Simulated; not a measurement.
**ZrO2 with nitrogen replacing O: gradients before and after relaxing the atoms**

Start: a supercell of ZrO2 (fluorite type, Fm-3m) built from an entry of the Crystallography Open Database (COD) (the entry's cell lengths or inner coordinates differ somewhat from later room-temperature determinations), with all atoms left at the host's positions.

Space group F-43m (No. 216); a = 10.1400 Å.

```
site  Wyckoff  site symmetry       x       y       z
 Zr1      16e            .3m  0.3750  0.1250  0.3750
 Zr4      16e            .3m  0.8750  0.8750  0.6250
   N       4a           -43m  0.5000  0.0000  0.5000
 O10      24g           2.mm  0.7500  0.0000  0.7500
 O16       4b           -43m  0.0000  0.5000  0.0000
 O17       4d           -43m  0.7500  0.7500  0.7500
 O18      24f           2.mm  0.0000  0.7500  0.0000
 O24       4c           -43m  0.2500  0.2500  0.2500
```

One atom of each set is listed; the run and its k-mesh use a cell of 24 atoms with edges of 7.17, 7.17, 7.17 Å.

Level of theory: DFT, PBE, plane waves and PAW, scalar-relativistic, 420 eV cutoff, Γ-centred 3×3×3 k-points, Fermi–Dirac smearing 0.01 eV, cell charge -1.

The largest force at the start is 1.9 eV/Å. Relaxing the ions at fixed cell moves them by 0.048 Å at most (atom 18, O) and 0.031 Å rms.

| site | moved (Å) | first shell before | first shell after | V_zz before (10²¹ V/m²) | η before |
| --- | --- | --- | --- | --- | --- |
| Zr1 | 0.045 | 1 N at 2.20 Å, 7 O at 2.20 Å | 1 N at 2.15 Å, 7 O at 2.21–2.24 Å | -4.65 | 0.00 |
| Zr4 | 0.004 | 8 O at 2.20 Å | 8 O at 2.17–2.20 Å | 0.55 | 0.00 |
| N | 0.000 | 4 Zr at 2.20 Å | 4 Zr at 2.15 Å | 0.00 | – |
| O10 | 0.013 | 4 Zr at 2.20 Å | 4 Zr at 2.19–2.22 Å | 0.20 | 0.83 |
| O18 | 0.048 | 4 Zr at 2.20 Å | 4 Zr at 2.17–2.21 Å | -0.47 | 0.34 |

Task: How do the gradients change?

Result: 

```tsv
site	V_zz after	η after	change of V_zz
Zr1	-5.19	0.00	-0.54
Zr4	0.69	0.00	+0.14
N	0.00	–	0.00
O10	0.62	0.15	–
O18	0.32	0.46	–
```

The largest change of V_zz along a kept axis is on Zr1, from -4.65 to -5.19. In per cent, |V_zz| changes by +12 to +25 on Zr (all sites that start above 0.5). On O18, O10 the largest principal value lies along another axis in the second run, so the two V_zz can't be compared directly. Other sites without a gradient aren't listed.

The defect repeats with the cell of 24 atoms, so it feels its images: sites between two images don't show the values beside a lone defect, and zeros or small values of η there can come from the images' arrangement. This high-symmetry form of ZrO2 is unstable when cold, to shifts of the oxygen columns, towards the tetragonal form. The symmetry of the cell holds that distortion back, wholly or in part, and it would change the field gradients, the more the larger the distortion. A uniform background compensates the cell's charge. Without spin–orbit coupling (the program notes it for Zr) the gradients can shift by some per cent, and by up to a factor of two, as the program warns. The cell keeps the host's lattice, where the PBE pressure is 5 GPa (in a charged cell this depends on the convention for the mean potential).
Before: The neighbours have not yet relaxed around the defect (largest force 1.9 eV/Å), so a real crystal will differ.
After: The relaxation keeps the site symmetry -43m of the start, so the impurity can't leave its site; a start off the site could end lower.

Timing: of two timed runs behind this (inputs of 24 atoms), the shorter took 23 s of wall time and the longer 64 s, on one thread of Arm Neoverse V1. Launch command: `dft run input.yaml --threads 1 --pin off --max-ram 2560MiB --backend cpu --events-out ev --progress --plain --runs-dir out`. The machines were shared, so the times are rough. The program was a development build.
